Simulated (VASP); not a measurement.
A run of VASP 6.6.1:

File INCAR:

```
SYSTEM = Si11C12
  PREC = Accurate
  ENCUT = 450
  EDIFF = 1E-5
  ISMEAR = 0
  SIGMA = 0.03
  LREAL = Auto
  LASPH = .True.
  NELM = 120
  ALGO = Normal
  ISIF = 2
  LWAVE = .False.
  LCHARG = .False.
  ISPIN = 2
  MAGMOM = 0 0 0 0 0 0 0 0 0 0 0 0.5 0.5 0.5 0 0 0 0 0 0.5 0 0 0
  LORBIT = 11
  GGA = PS
  IBRION = 2
  NSW = 40
  EDIFFG = -0.03
  KPAR = 4
```

KPOINTS

```
Automatic mesh
0
Gamma
  2 3 3
  0 0 0
```

POSCAR

```
Si11C12
1.0
    0.0000000000      6.5370000000      6.5370000000
    4.3580000000      0.0000000000      4.3580000000
    4.3580000000      4.3580000000      0.0000000000
Si C
11 12
Direct
    0.0000000000      0.0000000000      0.5000000000
    0.0000000000      0.5000000000      0.0000000000
    0.0000000000      0.5000000000      0.5000000000
    0.3333330000      0.0000000000      0.0000000000
    0.3333330000      0.0000000000      0.5000000000
    0.3333330000      0.5000000000      0.0000000000
    0.3333330000      0.5000000000      0.5000000000
    0.6666670000      0.0000000000      0.0000000000
    0.6666670000      0.0000000000      0.5000000000
    0.6666670000      0.5000000000      0.0000000000
    0.6666670000      0.5000000000      0.5000000000
    0.0833333333      0.1250000000      0.1250000000
    0.0833333333      0.1250000000      0.6250000000
    0.0833333333      0.6250000000      0.1250000000
    0.0833333333      0.6250000000      0.6250000000
    0.4166663333      0.1250000000      0.1250000000
    0.4166663333      0.1250000000      0.6250000000
    0.4166663333      0.6250000000      0.1250000000
    0.4166663333      0.6250000000      0.6250000000
    0.7500003333      0.1250000000      0.1250000000
    0.7500003333      0.1250000000      0.6250000000
    0.7500003333      0.6250000000      0.1250000000
    0.7500003333      0.6250000000      0.6250000000
```

Potentials or basis: VASP PAW PBE potentials, release 64 (Si, C).

Run with:

```sh
$ cat potpaw_PBE.64/Si/POTCAR potpaw_PBE.64/C/POTCAR > POTCAR
$ mpirun -np 4 vasp_std > vasp.out
```

Hardware: 4 MPI ranks on Intel(R) Xeon(R) 6975P-C (Granite Rapids) (shared host).

Question: Estimate the wall time of this run.

Answer: Run time: 12 min on 4 MPI ranks on Intel(R) Xeon(R) 6975P-C (Granite Rapids), on a shared host, peak memory 0.59 GiB a rank. Counts: scf iterations 107, k points 8, ion steps 19.
